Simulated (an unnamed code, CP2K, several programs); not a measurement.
Many methods on one cell: WO3 (P6/mmm)

A 12-atom cell of WO3 started from a crystallographic database, relaxed with r2SCAN in the unnamed code, was computed with several methods. Space group P6/mmm (No. 191), hexagonal; a = 7.382 Å, c = 3.797 Å in the conventional setting, 14.93 Å³ an atom. W has 6 O at 1.90 Å; O has 2 W at 1.90 Å. (Simulation; spin polarisation is off.)

```
CELL_PARAMETERS angstrom
7.38188 0.00000 0.00000
-3.69094 6.39290 0.00000
0.00000 0.00000 3.79685
ATOMIC_POSITIONS crystal
W 0.50000 0.00000 0.00000
W 0.50000 0.50000 0.00000
W 0.00000 0.50000 0.00000
O 0.50000 0.00000 0.50000
O 0.50000 0.50000 0.50000
O 0.00000 0.50000 0.50000
O 0.21424 0.42849 0.00000
O 0.78576 0.21424 0.00000
O 0.57151 0.78576 0.00000
O 0.78576 0.57151 0.00000
O 0.21424 0.78576 0.00000
O 0.42849 0.21424 0.00000
```

Gaps and times are for a single point on this cell; volume and bulk modulus come from each method's own relaxation or energy curve at fixed shape, which is too stiff where a cell has free coordinates or axes. Times are rough, from shared hosts (Arm Neoverse V2), and each method has its own mesh and cell size. A dagger marks a closed or tiny gap in a crystal that DFT finds insulating: a failure of the method or a wrong SCF state. A double dagger marks a value from a curve with shape and coordinates held. Gaps from k meshes are read at a limited set of points (mesh, symmetry points, PBE's band edges), so each method's own least gap may be somewhat smaller. Minimal bases can be far off for gaps. d marks a direct gap, i an indirect one (no mark: not told apart), a dash a value that wasn't computed or didn't pass its checks.

```csv
method,kind,gap (eV),own volume (Å³/atom),bulk modulus (GPa),atoms computed,processor time
light PBE (260 eV and a coarse mesh),light plane-wave,0.72 i,–,–,12,4.9 s
PBE,semilocal,0.69 i,15.29,211‡,12,25 s
PBE/SZV (CP2K),small basis,overlap 0.29†,15.89‡,190‡,12,–
r2SCAN,semilocal,0.97 i,14.93,232‡,12,47 s
PBE/DZVP (CP2K),small basis,0.56 i,15.06‡,212‡,12,–
```

Against r2SCAN (0.97 eV) and with closed or daggered gaps left aside, the nearest gap at the points sampled is that of light PBE (260 eV and a coarse mesh) (-0.25 eV) and the farthest that of PBE/DZVP (CP2K) (-0.41 eV). r2SCAN is only a yardstick of convenience: semilocal gaps usually lie below measured ones, which GLLB-SC and hybrids aim to mend.

Volumes against r2SCAN's: PBE +2.4 %.

Runs without a result: GLLB-SC (GPAW) (single point, out of time).

No spin-orbit coupling is included; it can move band edges with weight on the heavy atoms by tenths of an eV.
